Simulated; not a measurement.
# TaAlO4: further runs on a relaxed guess, part 2 of 3

This session takes a relaxed cell of TaAlO4 and sets out to compute bands, density of states and charges, tighten the relaxation and compute its phonons.

DFT PBE, scalar-relativistic, plane waves, PAW. Earlier steps stand in the parts before.

**3. Tight relaxation for the response runs, on the response runs' mesh and smearing**

Input file input.yaml:

```yaml
crystal:
  lattice:
    - [6.1285945384, -1.9045664221, -0.0004056661]
    - [6.1285945384, 1.9045664221, -0.0004056661]
    - [-1.9789327009, 0.0, 6.2043269555]
  atoms:
    - { symbol: Ta, position: [0.1054897358, 0.1054897358, 0.2332780963] }
    - { symbol: Ta, position: [0.8945102642, 0.8945102642, 0.7667219037] }
    - { symbol: Al, position: [0.2006752927, 0.2006752927, 0.8201968813] }
    - { symbol: Al, position: [0.7993247073, 0.7993247073, 0.1798031187] }
    - { symbol: O, position: [0.1408678199, 0.1408678199, 0.5251910437] }
    - { symbol: O, position: [0.8591321801, 0.8591321801, 0.4748089563] }
    - { symbol: O, position: [0.2618552238, 0.2618552238, 0.1419490488] }
    - { symbol: O, position: [0.7381447762, 0.7381447762, 0.8580509512] }
    - { symbol: O, position: [0.0571209621, 0.0571209621, 0.8636897252] }
    - { symbol: O, position: [0.9428790379, 0.9428790379, 0.1363102748] }
    - { symbol: O, position: [0.6415243015, 0.6415243015, 0.2036729688] }
    - { symbol: O, position: [0.3584756985, 0.3584756985, 0.7963270312] }
basis:
  ecutwfc: 420
kpoints:
  mp_grid: { grid: [6, 6, 4] }
hamiltonian:
  xc: pbe
scf:
  occupations: { method: fixed }
output:
  forces: true
  stress: true
  eigenvalues: true
relax:
  adjacent_minimum: "off"
  f_tol: 0.001
  max_steps: 60
  cell: { stress_tol: 0.01 }
```

The run is started by

```
$ dft run input.yaml --threads 1 --pin off --max-ram 2560MiB --backend cpu --events-out ev --progress --plain --runs-dir out
```

The log of the run:

```text
Warning: RAYON_NUM_THREADS=1 ignored (pool sized by the plan → 1); use --threads N
Engine: dft, x86_64-unknown-linux-gnu
Pseudopotentials: kind: paw
Pseudopotential: Ta, paw, valence charge 13, recommended cutoff 420 eV (normal), Ta.paw
Pseudopotential: Al, paw, valence charge 3, recommended cutoff 420 eV (normal), Al.paw
Pseudopotential: O, paw, valence charge 6, recommended cutoff 420 eV (normal), O.paw
Functional definition: PBE
  parameter kappa = 0.804
  parameter beta = 0.06672455060314922
  exchange = pbe_x(kappa = kappa, mu = beta*pi^2/3)
  correlation = pbe_c(beta = beta)
Crystal: 12 atoms, lattice volume = 144.835 Å³
Basis set: ecut = 420 eV, 2831 PW (Γ), exchange–correlation on 90×90×90 points (8 copies of the dense FFT grid, shifted against one another)
Bands: 52, of which v1, the nominal top of the filled ones, is band 40 counted from 1 (39 counted from 0)
Symmetry: 4 space group operations
Space group: C2/m (ITA 12), of the structure as read, at distance tolerance 5.3e-5 Å
k-points: 47 of 144
Non-local potential: Ta, projectors of the file, l = 0: 3, l = 1: 2, l = 2: 2, l = 3: 1
Non-local potential: Al, projectors of the file, l = 0: 2, l = 1: 2, l = 2: 1
Non-local potential: O, projectors of the file, l = 0: 2, l = 1: 2, l = 2: 1
PAW form: soft (Blöchl's): semilocal exchange-correlation on the pseudo side does not see the compensation charge
PAW one-centre angular grid: Ta, 590 points (default); XC on 64 Gauss nodes
PAW one-centre angular grid: Al, 110 points (default); XC on 64 Gauss nodes
PAW one-centre angular grid: O, 110 points (default); XC on 64 Gauss nodes
Initial density: superposition of atomic densities (neutral atoms: chi_scale 0, normalization atom), corrected by the library's trained network
Initial wavefunctions: pseudopotential atomic-orbital guess
Functional: x = pbe(κ = 0.804, μ = 0.2195149727645171), c = pbe(β = 0.06672455060314922)
SCF iter   1: F=—  HF=-25494.371107 eV  |F-HF|=—  |Δ(HF+E_count)|=         —  Δρ=2.33e-3  dr2=2.85e-3  ethr=1.77e-3  ⟨swp⟩=5.0  Hψ=8808  notcnv=0  defer=459
preconditioner: auto → Resta (q_TF=auto, 2.471 Å⁻¹)  ε∞=4.6  [insulator: Δε(μ)=4.174 eV  Ē_g=13.000 eV  n_scr=38 (ndim 8)  ℏωp=24.7 eV  f_vac=0.102  ε∞_Penn≈4.6]
SCF iter   2: F=—  HF=-25494.374137 eV  |F-HF|=—  |Δ(HF+E_count)|=   3.03e-3  Δρ=1.23e-3  dr2=7.35e-4  ethr=3.56e-6  ⟨swp⟩=2.9  Hψ=4938  notcnv=0  defer=470
SCF iter   3: F=—  HF=-25494.375346 eV  |F-HF|=—  |Δ(HF+E_count)|=   1.21e-3  Δρ=5.43e-4  dr2=2.66e-4  ethr=9.19e-7  ⟨swp⟩=2.0  Hψ=3493  notcnv=0  defer=470
SCF iter   4: F=—  HF=-25494.375525 eV  |F-HF|=—  |Δ(HF+E_count)|=   1.79e-4  Δρ=1.06e-4  dr2=1.71e-5  ethr=3.33e-7  ⟨swp⟩=2.0  Hψ=3314  notcnv=0  defer=360
SCF iter   5: F=—  HF=-25494.375239 eV  |F-HF|=—  |Δ(HF+E_count)|=   2.86e-4  Δρ=6.29e-5  dr2=5.57e-6  ethr=2.14e-8  ⟨swp⟩=2.0  Hψ=3955  notcnv=0  defer=281
SCF iter   6: F=—  HF=-25494.375245 eV  |F-HF|=—  |Δ(HF+E_count)|=   5.77e-6  Δρ=2.17e-5  dr2=8.98e-7  ethr=6.96e-9  ⟨swp⟩=2.0  Hψ=3401  notcnv=0  defer=282
SCF iter   7: F=—  HF=-25494.375246 eV  |F-HF|=—  |Δ(HF+E_count)|=   1.47e-6  Δρ=1.25e-5  dr2=2.02e-7  ethr=1.12e-9  ⟨swp⟩=2.0  Hψ=3424  notcnv=0  defer=282
SCF iter   8: F=-25494.375246 eV  HF=-25494.375246 eV  |F-HF|=5.48e-9  |Δ(HF+E_count)|=   8.79e-8  Δρ=5.45e-6  dr2=4.95e-8  ethr=1.25e-10  ⟨swp⟩=14.0  Hψ=13167  notcnv=0
SCF 1 converged in 8 iterations: F = -25494.375246 eV  dr2 = 4.95e-8
relax step   1: F+E_penalty+E_count = -25494.37524642 eV  Δ(F+E_penalty+E_count) = +0.000e0 eV  max|allowed force component| = 9.147e-3 eV/Å  Δτ_max = 0.0000 Å  P = +0.002 GPa  Ω = 144.835 Å³  (8 SCF iters, dr2 threshold 1.00e-7 eV, accepted)
Crystal: 12 atoms, lattice volume = 144.831 Å³
Initial density: handed on by an earlier stage of this run
Initial wavefunctions: those handed on with the density
iter 1 solved again at ethr=3.95e-9 eV; its pass at ethr=3.10e-3 eV (dr2=3.16e-6 eV) is discarded
SCF iter   1: F=—  HF=-25494.375336 eV  |F-HF|=—  |Δ(HF+E_count)|=         —  Δρ=6.34e-5  dr2=3.09e-6  ethr=3.95e-9  ⟨swp⟩=3.3  Hψ=9269  notcnv=0  defer=275
preconditioner: auto → Resta (q_TF=auto, 2.471 Å⁻¹)  ε∞=4.6  [insulator: Δε(μ)=4.177 eV  Ē_g=12.993 eV  n_scr=38 (ndim 8)  ℏωp=24.7 eV  f_vac=0.102  ε∞_Penn≈4.6]
SCF iter   2: F=—  HF=-25494.375265 eV  |F-HF|=—  |Δ(HF+E_count)|=   7.14e-5  Δρ=3.40e-5  dr2=8.39e-7  ethr=3.86e-9  ⟨swp⟩=2.6  Hψ=4036  notcnv=0  defer=275
SCF iter   3: F=—  HF=-25494.375265 eV  |F-HF|=—  |Δ(HF+E_count)|=   4.99e-8  Δρ=1.39e-5  dr2=2.04e-7  ethr=1.05e-9  ⟨swp⟩=2.0  Hψ=3230  notcnv=0  defer=275
SCF iter   4: F=—  HF=-25494.375265 eV  |F-HF|=—  |Δ(HF+E_count)|=   1.26e-8  Δρ=3.06e-6  dr2=9.98e-9  ethr=2.55e-10  ⟨swp⟩=2.0  Hψ=3530  notcnv=0  defer=275
SCF iter   5: F=-25494.375265 eV  HF=-25494.375265 eV  |F-HF|=3.64e-12  |Δ(HF+E_count)|=   1.92e-9  Δρ=1.39e-6  dr2=2.51e-9  ethr=6.54e-12  ⟨swp⟩=9.2  Hψ=12006  notcnv=0
SCF 2 converged in 5 iterations: F = -25494.375265 eV  dr2 = 2.51e-9
relax step   2: F+E_penalty+E_count = -25494.37526457 eV  Δ(F+E_penalty+E_count) = -1.815e-5 eV  max|allowed force component| = 2.792e-3 eV/Å  Δτ_max = 0.0006 Å  P = +0.008 GPa  Ω = 144.831 Å³  energy of the carried Pulay correction = +1.485e-5 eV  (5 SCF iters, dr2 threshold 5.23e-9 eV, accepted)
Crystal: 12 atoms, lattice volume = 144.834 Å³
iter 1 solved again at ethr=9.36e-10 eV; its pass at ethr=3.10e-3 eV (dr2=7.49e-7 eV) is discarded
SCF iter   1: F=—  HF=-25494.375327 eV  |F-HF|=—  |Δ(HF+E_count)|=         —  Δρ=3.18e-5  dr2=7.53e-7  ethr=9.36e-10  ⟨swp⟩=2.8  Hψ=9102  notcnv=0  defer=1
SCF iter   2: F=—  HF=-25494.375256 eV  |F-HF|=—  |Δ(HF+E_count)|=   7.09e-5  Δρ=1.65e-5  dr2=2.08e-7  ethr=9.36e-10  ⟨swp⟩=2.1  Hψ=4056  notcnv=0  defer=1
SCF iter   3: F=—  HF=-25494.375256 eV  |F-HF|=—  |Δ(HF+E_count)|=   2.79e-8  Δρ=8.07e-6  dr2=5.07e-8  ethr=2.60e-10  ⟨swp⟩=2.0  Hψ=3390  notcnv=0  defer=1
SCF iter   4: F=—  HF=-25494.375256 eV  |F-HF|=—  |Δ(HF+E_count)|=  6.18e-10  Δρ=3.38e-6  dr2=8.67e-9  ethr=6.34e-11  ⟨swp⟩=2.5  Hψ=3563  notcnv=0  defer=1
SCF iter   5: F=-25494.375256 eV  HF=-25494.375256 eV  |F-HF|=9.09e-11  |Δ(HF+E_count)|=  6.55e-11  Δρ=1.29e-6  dr2=1.24e-9  ethr=2.84e-12  ⟨swp⟩=7.9  Hψ=11211  notcnv=0
SCF 3 converged in 5 iterations: F = -25494.375256 eV  dr2 = 1.24e-9
relax step   3: F+E_penalty+E_count = -25494.37525627 eV  Δ(F+E_penalty+E_count) = +8.293e-6 eV  max|allowed force component| = 1.833e-3 eV/Å  Δτ_max = 0.0002 Å  P = +0.005 GPa  Ω = 144.834 Å³  energy of the carried Pulay correction = +3.340e-6 eV  (5 SCF iters, dr2 threshold 2.27e-9 eV, accepted)
Crystal: 12 atoms, lattice volume = 144.836 Å³
iter 1 solved again at ethr=1.71e-10 eV; its pass at ethr=3.10e-3 eV (dr2=1.37e-7 eV) is discarded
SCF iter   1: F=—  HF=-25494.375318 eV  |F-HF|=—  |Δ(HF+E_count)|=         —  Δρ=1.55e-5  dr2=1.66e-7  ethr=1.71e-10  ⟨swp⟩=3.2  Hψ=10304  notcnv=0
SCF iter   2: F=—  HF=-25494.375247 eV  |F-HF|=—  |Δ(HF+E_count)|=   7.07e-5  Δρ=9.14e-6  dr2=9.08e-8  ethr=1.71e-10  ⟨swp⟩=3.0  Hψ=5321  notcnv=0
SCF iter   3: F=—  HF=-25494.375247 eV  |F-HF|=—  |Δ(HF+E_count)|=   1.37e-8  Δρ=4.45e-6  dr2=2.15e-8  ethr=1.14e-10  ⟨swp⟩=2.2  Hψ=2958  notcnv=0
SCF iter   4: F=—  HF=-25494.375247 eV  |F-HF|=—  |Δ(HF+E_count)|=   1.49e-9  Δρ=1.53e-6  dr2=3.37e-9  ethr=2.68e-11  ⟨swp⟩=2.2  Hψ=3254  notcnv=0
SCF iter   5: F=—  HF=-25494.375247 eV  |F-HF|=—  |Δ(HF+E_count)|=  3.71e-10  Δρ=8.14e-7  dr2=7.30e-10  ethr=4.21e-12  ⟨swp⟩=2.0  Hψ=3407  notcnv=0
SCF iter   6: F=-25494.375247 eV  HF=-25494.375247 eV  |F-HF|=1.82e-11  |Δ(HF+E_count)|=  1.09e-10  Δρ=3.47e-7  dr2=1.35e-10  ethr=1.00e-12  ⟨swp⟩=7.1  Hψ=11133  notcnv=0
SCF 4 converged in 6 iterations: F = -25494.375247 eV  dr2 = 1.35e-10
relax step   4: F+E_penalty+E_count = -25494.37524748 eV  Δ(F+E_penalty+E_count) = +8.793e-6 eV  max|allowed force component| = 1.281e-3 eV/Å  Δτ_max = 0.0001 Å  P = +0.002 GPa  Ω = 144.836 Å³  energy of the carried Pulay correction = -5.929e-6 eV  (6 SCF iters, dr2 threshold 2.10e-10 eV, accepted)
Crystal: 12 atoms, lattice volume = 144.839 Å³
iter 1 solved again at ethr=3.98e-10 eV; its pass at ethr=3.10e-3 eV (dr2=3.18e-7 eV) is discarded
SCF iter   1: F=—  HF=-25494.375304 eV  |F-HF|=—  |Δ(HF+E_count)|=         —  Δρ=1.94e-5  dr2=3.56e-7  ethr=3.98e-10  ⟨swp⟩=2.0  Hψ=8600  notcnv=0
preconditioner: auto → Resta (q_TF=auto, 2.471 Å⁻¹)  ε∞=4.6  [insulator: Δε(μ)=4.176 eV  Ē_g=12.993 eV  n_scr=38 (ndim 8)  ℏωp=24.7 eV  f_vac=0.102  ε∞_Penn≈4.6]
SCF iter   2: F=—  HF=-25494.375234 eV  |F-HF|=—  |Δ(HF+E_count)|=   7.04e-5  Δρ=1.08e-5  dr2=1.21e-7  ethr=3.98e-10  ⟨swp⟩=3.2  Hψ=4867  notcnv=0
SCF iter   3: F=—  HF=-25494.375234 eV  |F-HF|=—  |Δ(HF+E_count)|=   1.81e-8  Δρ=5.47e-6  dr2=2.80e-8  ethr=1.51e-10  ⟨swp⟩=2.0  Hψ=3260  notcnv=0
SCF iter   4: F=—  HF=-25494.375234 eV  |F-HF|=—  |Δ(HF+E_count)|=   1.47e-9  Δρ=2.35e-6  dr2=7.63e-9  ethr=3.51e-11  ⟨swp⟩=2.0  Hψ=3279  notcnv=0
SCF iter   5: F=—  HF=-25494.375234 eV  |F-HF|=—  |Δ(HF+E_count)|=  8.04e-10  Δρ=8.45e-7  dr2=8.43e-10  ethr=9.54e-12  ⟨swp⟩=2.0  Hψ=3441  notcnv=0
SCF iter   6: F=—  HF=-25494.375234 eV  |F-HF|=—  |Δ(HF+E_count)|=  4.37e-11  Δρ=3.36e-7  dr2=1.80e-10  ethr=1.05e-12  ⟨swp⟩=2.0  Hψ=3412  notcnv=0
SCF iter   7: F=-25494.375234 eV  HF=-25494.375234 eV  |F-HF|=2.18e-11  |Δ(HF+E_count)|=  6.55e-11  Δρ=1.90e-7  dr2=5.21e-11  ethr=1.00e-12  ⟨swp⟩=6.7  Hψ=10274  notcnv=0
SCF 5 converged in 7 iterations: F = -25494.375234 eV  dr2 = 5.21e-11
relax step   5: F+E_penalty+E_count = -25494.37523355 eV  Δ(F+E_penalty+E_count) = +1.393e-5 eV  max|allowed force component| = 7.916e-4 eV/Å  Δτ_max = 0.0001 Å  P = -0.003 GPa  Ω = 144.839 Å³  energy of the carried Pulay correction = -2.017e-5 eV  (7 SCF iters, dr2 threshold 1.03e-10 eV, accepted)
Initial wavefunctions: pseudopotential atomic-orbital guess (no wavefunctions were taken with the density)
iter 1 solved again at ethr=7.72e-8 eV; its pass at ethr=3.10e-3 eV (dr2=6.17e-5 eV) is discarded
SCF iter   1: F=—  HF=-25494.375560 eV  |F-HF|=—  |Δ(HF+E_count)|=         —  Δρ=1.35e-5  dr2=1.17e-7  ethr=7.72e-8  ⟨swp⟩=4.0  Hψ=16029  notcnv=0  defer=470
preconditioner: auto → Resta (q_TF=auto, 2.471 Å⁻¹)  ε∞=4.6  [insulator: Δε(μ)=4.176 eV  Ē_g=13.001 eV  n_scr=38 (ndim 8)  ℏωp=24.7 eV  f_vac=0.102  ε∞_Penn≈4.6]
SCF iter   2: F=—  HF=-25494.375261 eV  |F-HF|=—  |Δ(HF+E_count)|=   2.99e-4  Δρ=9.08e-6  dr2=7.57e-8  ethr=1.46e-10  ⟨swp⟩=3.0  Hψ=5800  notcnv=0  defer=460
SCF iter   3: F=—  HF=-25494.375261 eV  |F-HF|=—  |Δ(HF+E_count)|=   7.07e-8  Δρ=4.80e-6  dr2=1.50e-8  ethr=9.46e-11  ⟨swp⟩=2.7  Hψ=3283  notcnv=0  defer=460
SCF iter   4: F=—  HF=-25494.375261 eV  |F-HF|=—  |Δ(HF+E_count)|=   1.15e-7  Δρ=3.17e-6  dr2=5.73e-9  ethr=1.87e-11  ⟨swp⟩=1.1  Hψ=2219  notcnv=0  defer=460
SCF iter   5: F=—  HF=-25494.375261 eV  |F-HF|=—  |Δ(HF+E_count)|=   1.15e-7  Δρ=1.21e-6  dr2=1.03e-9  ethr=7.16e-12  ⟨swp⟩=2.4  Hψ=3399  notcnv=0  defer=460
SCF iter   6: F=—  HF=-25494.375261 eV  |F-HF|=—  |Δ(HF+E_count)|=   4.83e-9  Δρ=6.95e-7  dr2=3.44e-10  ethr=1.29e-12  ⟨swp⟩=1.4  Hψ=2287  notcnv=0  defer=460
SCF iter   7: F=—  HF=-25494.375261 eV  |F-HF|=—  |Δ(HF+E_count)|=  4.26e-10  Δρ=4.25e-7  dr2=1.50e-10  ethr=1.00e-12  ⟨swp⟩=1.0  Hψ=2169  notcnv=0  defer=460
SCF iter   8: F=—  HF=-25494.375261 eV  |F-HF|=—  |Δ(HF+E_count)|=  7.28e-12  Δρ=2.49e-7  dr2=4.67e-11  ethr=1.00e-12  ⟨swp⟩=1.0  Hψ=2169  notcnv=0  defer=460
SCF iter   9: F=—  HF=-25494.375261 eV  |F-HF|=—  |Δ(HF+E_count)|=  1.46e-11  Δρ=9.11e-8  dr2=6.66e-12  ethr=1.00e-12  ⟨swp⟩=1.0  Hψ=2169  notcnv=0  defer=460
SCF iter  10: F=-25494.375261 eV  HF=-25494.375261 eV  |F-HF|=1.09e-11  |Δ(HF+E_count)|=  7.28e-12  Δρ=5.20e-9  dr2=1.36e-14  ethr=1.00e-12  ⟨swp⟩=14.9  Hψ=14966  notcnv=0
SCF 6 converged in 10 iterations: F = -25494.375261 eV  dr2 = 1.36e-14
relax step   6: F+E_penalty+E_count = -25494.37526121 eV  Δ(F+E_penalty+E_count) = -2.765e-5 eV  max|allowed force component| = 7.905e-4 eV/Å  Δτ_max = 0.0000 Å  P = -0.002 GPa  Ω = 144.839 Å³  stress off target by 7.64e-3 GPa  SCF on the basis re-selected at this cell (its energy is not comparable with the rows above)  (10 SCF iters)
basis re-selected at this cell: Δ(F+E_penalty+E_count) = -2.765e-5 eV, ΔP = +0.000 GPa vs the last step (what re-selecting the basis moved, of the pressure what is left beyond the Pulay correction that the steps carried, after the strain that the cell walked since its last selection, with what the two solves' SCF thresholds leave and, on support functions, any second-order correction that the steps lacked; it is no measure of the basis error at this ecutwfc). This SCF's stress stands 7.64e-3 GPa from its target on what of the cell is left free (relax.cell.stress_tol is 1.00e-2 GPa) and its largest allowed force component is 7.91e-4 eV/Å (relax.f_tol is 1.00e-3 eV/Å): within both
SCF converged after 10 iterations
Free energy (F): -25494.375261 eV
Harris-Foulkes:  -25494.375261 eV  (|F-HF|=1.09e-11)
Internal energy: -25494.375261 eV  (E = F + TS)
E sigma→0 (E₀):  -25494.375261 eV
Fermi energy:    6.379741 eV
--- Per-component energies (eV) ---
  E_band       = -545.849785
  E_kinetic    = 2187.751669
  E_local      = -5543.263360  (includes V_loc(G=0)·N_el)
  E_nonlocal   = 430.938520
  E_hartree    = 2060.860820
  E_xc         = -1107.978728
  E_vxc        = -1220.900602  (∫ρ·V_xc dr)
  E_paw        = -18995.185425  (= ΣΔE_a)
  E_vpaw       = -522.117830  (= ΣTr[D̂ρ^β])
  E_aug_tail   = 0.020177  (compensation charges beyond the density's cutoff)
  E_ewald      = -4527.518934
  E_smearing   = -0.000000  (= −TS)
  E_closure    = -0.000000  (closes the sum)
  Σ components = -25494.375261   (vs F -25494.375261, Δ=0.00e0)
--- Forces (eV/Å), atoms counted from 1 ---
  atom   1  Ta     0.00020466    -0.00000000     0.00061318
  atom   2  Ta    -0.00020466     0.00000000    -0.00061318
  atom   3  Al     0.00046430    -0.00000000     0.00079050
  atom   4  Al    -0.00046430     0.00000000    -0.00079050
  atom   5  O     -0.00005538     0.00000000    -0.00071367
  atom   6  O      0.00005538    -0.00000000     0.00071367
  atom   7  O     -0.00034097     0.00000000     0.00016798
  atom   8  O      0.00034097    -0.00000000    -0.00016798
  atom   9  O     -0.00013730     0.00000000    -0.00010729
  atom  10  O      0.00013730    -0.00000000     0.00010729
  atom  11  O     -0.00005425     0.00000000    -0.00002170
  atom  12  O      0.00005425    -0.00000000     0.00002170
  max |Σ_I F_I| component: 5.42e-20 eV/Å
--- Stress (GPa, compression-positive) ---
       -0.000174       0.000000       0.000248
        0.000000       0.000788      -0.000000
        0.000235      -0.000000      -0.007635
  P = ⅓ Tr σ = -0.0023 GPa (-0.023 kbar)
--- Band table (eV; the first three rows and the last of 47) ---
  k-point 0: bands = ["-60.6015", "-60.5976", "-27.3405", "-27.2252", "-27.1964", "-27.1961", "-27.1779", "-27.1701", "-11.8279", "-11.0391", "-10.4639", "-10.2953", "-10.0219", "-9.5892", "-9.4567", "-9.4099", "1.3023", "1.3406", "1.4515", "1.4778", "1.8511", "2.5149", "2.7930", "3.1962", "3.5076", "4.1471", "4.1843", "4.2880", "4.3009", "4.7520", "4.9636", "4.9771", "5.0892", "5.1982", "5.4652", "5.4738", "5.5651", "5.7769", "5.9996", "6.0606", "10.7703", "11.0498", "12.0440", "12.1445", "12.2014", "12.3614", "12.5520", "14.0600", "14.4247", "14.7352", "15.1335", "16.5292"]
  k-point 1: bands = ["-60.6014", "-60.5977", "-27.3385", "-27.2253", "-27.1985", "-27.1961", "-27.1781", "-27.1699", "-11.7689", "-11.0779", "-10.4569", "-10.2529", "-10.0072", "-9.6852", "-9.5069", "-9.3857", "1.3245", "1.4048", "1.4394", "1.7085", "2.0875", "2.5303", "2.6329", "2.9853", "3.5817", "3.9995", "4.1003", "4.2684", "4.4440", "4.6651", "4.9362", "5.0012", "5.2039", "5.3437", "5.3589", "5.4552", "5.5336", "5.6167", "5.9222", "6.0293", "10.6645", "11.0426", "12.0176", "12.1737", "12.2166", "12.5290", "12.7869", "13.9037", "14.3442", "14.7170", "15.2640", "16.4315"]
  k-point 2: bands = ["-60.6014", "-60.5977", "-27.3365", "-27.2255", "-27.2005", "-27.1962", "-27.1783", "-27.1697", "-11.7005", "-11.1250", "-10.4493", "-10.1679", "-10.0470", "-9.7757", "-9.4985", "-9.4150", "1.3269", "1.4278", "1.4899", "2.0187", "2.3176", "2.5443", "2.6257", "3.0747", "3.1041", "3.6635", "4.0231", "4.2618", "4.5154", "4.9167", "5.0639", "5.0874", "5.0905", "5.1731", "5.4598", "5.5047", "5.5190", "5.6892", "5.7386", "5.8465", "10.5559", "11.0401", "11.9078", "12.2128", "12.2883", "12.4920", "13.5635", "13.5775", "14.1689", "14.6947", "15.4878", "15.8391"]
  k-point 46: bands = ["-60.6015", "-60.5976", "-27.3409", "-27.2273", "-27.1963", "-27.1946", "-27.1779", "-27.1701", "-11.4913", "-11.2446", "-10.3973", "-10.3055", "-9.9809", "-9.7950", "-9.6173", "-9.4158", "1.1318", "1.5523", "2.0174", "2.0681", "2.4757", "2.6997", "2.7383", "3.1638", "3.4683", "3.6899", "3.7185", "4.0037", "4.0148", "4.2476", "4.5995", "5.0183", "5.0665", "5.2486", "5.4509", "5.5483", "5.5750", "5.8673", "5.8838", "6.1480", "10.8281", "10.8373", "11.8491", "12.0350", "12.3420", "12.6174", "13.7921", "13.9175", "14.6646", "14.6920", "14.8245", "15.7800"]
--- Relaxed structure (5 steps of the walk, 5 accepted, 1 SCFs on fresh bases) ---
  F+E_penalty+E_count = -25494.37526121 eV   max|allowed force component| = 7.905e-4 eV/Å   (the final SCF, on the basis selected at the relaxed cell)
  cell:  # Å, volume = 144.8395 Å³
    - [6.128542278909081, -1.9046678959501295, 6.627301547625303e-5]
    - [6.128542278909081, 1.9046678959501295, 6.627301547625303e-5]
    - [-1.9784380701474624, 4.995325819832525e-20, 6.204101986024992]
  atoms:
    - { symbol: Ta, position: [0.1055034053620636, 0.1055034053620636, 0.2332723041408674] }
    - { symbol: Ta, position: [0.8944965946379364, 0.8944965946379364, 0.7667276958591325] }
    - { symbol: Al, position: [0.2006741262289898, 0.2006741262289898, 0.8201819024862017] }
    - { symbol: Al, position: [0.7993258737710102, 0.7993258737710102, 0.1798180975137982] }
    - { symbol: O, position: [0.1408446868331148, 0.1408446868331148, 0.525197006538823] }
    - { symbol: O, position: [0.8591553131668854, 0.8591553131668854, 0.474802993461177] }
    - { symbol: O, position: [0.2618682259383021, 0.2618682259383021, 0.141968605116263] }
    - { symbol: O, position: [0.7381317740616978, 0.7381317740616978, 0.8580313948837373] }
    - { symbol: O, position: [0.05710040995089109, 0.05710040995089109, 0.8637385652765307] }
    - { symbol: O, position: [0.9428995900491088, 0.9428995900491088, 0.1362614347234692] }
    - { symbol: O, position: [0.6415176252872866, 0.6415176252872866, 0.2037050524338863] }
    - { symbol: O, position: [0.35848237471271344, 0.35848237471271344, 0.7962949475661136] }
```

Run time: 60 s. Hardware: 1 thread of Intel Xeon 6975P-C (Granite Rapids), shared host; peak memory 0.61 GiB.

Relaxation path:

| step | energy from step 1 (eV/cell) | largest force component (eV/Å) | pressure (GPa) | volume (Å³) |
| --- | --- | --- | --- | --- |
| 1 | 0.0000 | 0.0091 | 0.00 | 144.83 |
| 2 | 0.0000 | 0.0028 | 0.01 | 144.83 |
| 3 | 0.0000 | 0.0018 | 0.00 | 144.83 |
| 4 | 0.0000 | 0.0013 | 0.00 | 144.84 |
| 5 | 0.0000 | 0.0008 | 0.00 | 144.84 |
| 6 | 0.0000 | 0.0008 | 0.00 | 144.84 |

Step 1 is the start. Step 6 repeats the geometry before it on a plane-wave basis chosen anew for that cell, so its energy need not be comparable with the rows above.

Lengths and angles in the start's conventional setting:

|  | before | after | change |
| --- | --- | --- | --- |
| a (Å) | 12.257 | 12.257 | 0.0 % |
| b (Å) | 3.809 | 3.809 | 0.0 % |
| c (Å) | 6.512 | 6.512 | 0.0 % |
| volume (Å³/atom) | 12.07 | 12.07 | 0.0 % |
| shortest distance (Å) | 1.817 | 1.817 | 0.0 % |
| space group (0.01 Å) | C2/m | C2/m | same |

The run keeps the 4 symmetry operations of the start, so it could not have lowered the symmetry.

(Continued in part 3 of 3.)
